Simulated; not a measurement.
GaP (F-43m), a vibration from a frozen displacement

Method: DFT r2SCAN, scalar-relativistic, plane waves, PAW. Settings: plane waves to 500 eV, k-mesh 8×8×8 (Γ-centred), Gaussian smearing 0.05 eV. No spin polarisation. Energies are free energies at this smearing, counted from the undisturbed cell; pressure is positive in compression.

Reference structure (relaxed at this level):

```yaml
crystal:
  lattice:
    - [0.00000, 2.72525, 2.72525]
    - [2.72525, 0.00000, 2.72525]
    - [2.72525, 2.72525, 0.00000]
  atoms:
    - { symbol: Ga, position: [0.00000, 0.00000, 0.00000] }
    - { symbol: P, position: [0.75000, 0.75000, 0.75000] }
```

Every Ga atom is moved by x along the Cartesian unit vector (0.707, -0.707, 0.000); the cell and all other atoms stay fixed. The cell's volume is 40.48 Å³; the moved atoms weigh 69.723 u together and the others 30.974 u. Some rows repeat others by symmetry and weren't run.

```csv
x (Å),ΔE (meV/cell),total force on the moved atoms along the move (eV/Å),pressure (GPa)
-0.1000,51.19,1.0260,0.4060
-0.0875,39.17,0.8969,0.3207
-0.0750,28.77,0.7681,0.2469
-0.0625,19.97,0.6395,0.1845
-0.0500,12.78,0.5114,0.1335
-0.0375,7.19,0.3834,0.0939
-0.0250,3.19,0.2554,0.0656
-0.0125,0.80,0.1277,0.0487
0.0000,0.00,0.0000,0.0430
0.0125,0.80,-0.1277,0.0487
0.0250,3.19,-0.2554,0.0656
0.0375,7.19,-0.3834,0.0939
0.0500,12.78,-0.5114,0.1335
0.0625,19.97,-0.6395,0.1845
0.0750,28.77,-0.7681,0.2469
0.0875,39.17,-0.8969,0.3207
0.1000,51.19,-1.0260,0.4060
```

Q: What frequency belongs to this motion?

A: The force constant is k = −dF/dx = 10.216 eV/Å², from the parabola through x = -0.0125, 0 and 0.0125. In every cell the moved atoms swing against the rest, so the mass is μ = m₁m₂/(m₁ + m₂) = 21.446 u, and ν̃ = 521.5 cm⁻¹ × √(|k|/μ) = 360 cm⁻¹. To first order in x, and within 1 %, the force on every atom lies along the move and, within each of the two groups, in proportion to the atom's mass, so this is itself a mode at the zone centre of this cell, taken without macroscopic field (the transverse frequency in a polar insulator).

Q: How far does the harmonic law reach?

A: At x = -0.100 Å, kx²/2 = 51.08 meV against the computed 51.19 meV (+0.2 %): the well is still close to harmonic there.

Q: The pressure changes with x². What does that say about the frequency under compression?

A: With E = k(V)x²/2, k ∝ V^(−2γ) and x scaling with the cell as V^(1/3), P − P0 = −∂E/∂V = (2γ − 2/3) ΔE/V. At x = 0.0250 Å, V(P − P0) = 40.48 × 0.02261 / 160.2 eV = 5.71 meV and ΔE = 3.19 meV, so γ = 1/3 + V(P − P0)/(2ΔE) = 1.23. This is the Grüneisen parameter of the motion under uniform scaling of the cell: shrinking the cell evenly by 1 % in volume raises the frequency by about 1.23 %.

Time and hardware: 9 of the runs behind this (r2SCAN single point; inputs of 2 atoms) took 2.8 to 43 s of wall time each (median 31 s), on 1 to 2 threads of Arm Neoverse V1 or Intel Xeon at 2.5 GHz (Skylake/Cascade Lake). Launch command of the longest: `dft run input.yaml --threads 1 --pin off --max-ram 2560MiB --backend cpu --events-out ev --progress --plain --runs-dir out`. The hosts were shared, and the program was a development build.
